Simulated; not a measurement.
## How much does the functional matter for the cell of Sc$_{3}$InN?

The starting cell is an entry of the Crystallography Open Database (2003):

```yaml
crystal:
  lattice:
    - [4.44820, 0.00000, 0.00000]
    - [0.00000, 4.44820, 0.00000]
    - [0.00000, 0.00000, 4.44820]
  atoms:
    - { symbol: Sc, position: [0.50000, 0.50000, 0.00000] }
    - { symbol: Sc, position: [0.00000, 0.50000, 0.50000] }
    - { symbol: Sc, position: [0.50000, 0.00000, 0.50000] }
    - { symbol: In, position: [0.00000, 0.00000, 0.00000] }
    - { symbol: N, position: [0.50000, 0.50000, 0.50000] }
```

Atoms and cell were relaxed at zero pressure with plane-wave PAW DFT (one set of PAW datasets, made under PBE, for all functionals; 420 eV; 7×7×7 Γ-centred mesh, fermi-dirac occupations of width 0.100 eV; no spin polarisation, no spin-orbit coupling, no dispersion correction), keeping the symmetry (Pm-3m, No. 221).

**Question.** What cells and energies do LDA, PBEsol, PBE give?

**Answer.** The relaxed conventional cells:

| functional | a (Å) | volume (Å³/atom) | formation energy (eV/atom) |
| --- | --- | --- | --- |
| LDA | 4.369 | 16.68 | -1.355 |
| PBEsol | 4.418 | 17.24 | -1.233 |
| PBE | 4.471 | 17.88 | -1.120 |
| the entry | 4.448 | 17.60 | – |

LDA gives the smallest volume and PBE the largest, 7.2 % more, the usual order, since LDA overbinds and PBE's gradient terms loosen the lattice. Against the entry's volume: LDA -5.2 %, PBEsol -2.0 %, PBE +1.6 %; PBE and PBEsol come about as near. The formation energies span 0.23 eV an atom, lowest under LDA.

Caveats: each relaxation keeps the start's symmetry, so a distorted cell may lie lower; computed cells are at 0 K with fixed nuclei, while the entry holds thermal expansion, often some tenths of a per cent in volume and more in soft crystals; formation energies are at zero smearing against the elements' usual phases under the same functional, gases as free molecules, uncorrected.

Cost: 4 timed runs behind this (inputs of 5 atoms) needed 7.8 to 28 s of wall time each, on 2 threads of Arm Neoverse V1. Launch command: `dft run input.yaml --threads 2 --pin off --max-ram 5632MiB --backend cpu --events-out ev --progress --plain --runs-dir out`. The hosts were shared, so the times are rough. The program was a development build.
